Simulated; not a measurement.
MnPt:

```
Pt Mn
1.0
     2.83000    0.00000    0.00000
     0.00000    2.83000    0.00000
     0.00000    0.00000    3.66000
Pt Mn
1 1
Direct
  0.50000 0.50000 0.50000
  0.00000 0.00000 0.00000
```

```yaml
Program: an electronic-structure code
Task: relaxation of cell and atoms
Functional: RPBE
Potentials_or_basis: all-electron LAPW, scalar-relativistic
Basis_error_allowed: 0.001 eV/atom
k_mesh: 9 × 9 × 7
Occupations: fermi-dirac, width 0.05 eV
Spin: collinear spin, ferromagnetic start
Starting_moments: "[0.0, 4.0] μB"
```

At the start: volume 14.66 Å³/atom.

Where does the relaxation end?

Over 6 steps the energy falls by 48.8 meV/atom and the volume is 15.56 Å³/atom (+6.2 %); space group P4/mmm (No. 123, to 0.05 Å); moment 4.47 μB per cell.

Step by step:
```csv
step,energy change (eV),largest force (eV/Å),volume (Å³)
1,0.0000,0.0000,29.31
2,-0.0735,0.0000,31.93
3,-0.0940,0.0000,31.37
4,-0.0973,0.0000,31.08
5,-0.0975,0.0000,31.12
6,-0.0976,0.0000,31.12
```

Final structure:
```
CELL_PARAMETERS angstrom
2.98688 0.00000 0.00000
0.00000 2.98688 0.00000
0.00000 0.00000 3.48799
ATOMIC_POSITIONS crystal
Pt 0.50000 0.50000 0.50000
Mn 0.00000 0.00000 0.00000
```

Run time: the RPBE cell relaxation behind this (2 atoms in its input) took 2.4 min (wall time) on 2 threads of Arm Neoverse V1, with a peak memory of 0.62 GiB. Launch command: `dft run input.yaml --threads 2 --pin off --max-ram 6144MiB --backend cpu --events-out ev --progress --plain --runs-dir out`. The host was shared, so the time is rough. The program was a development build.
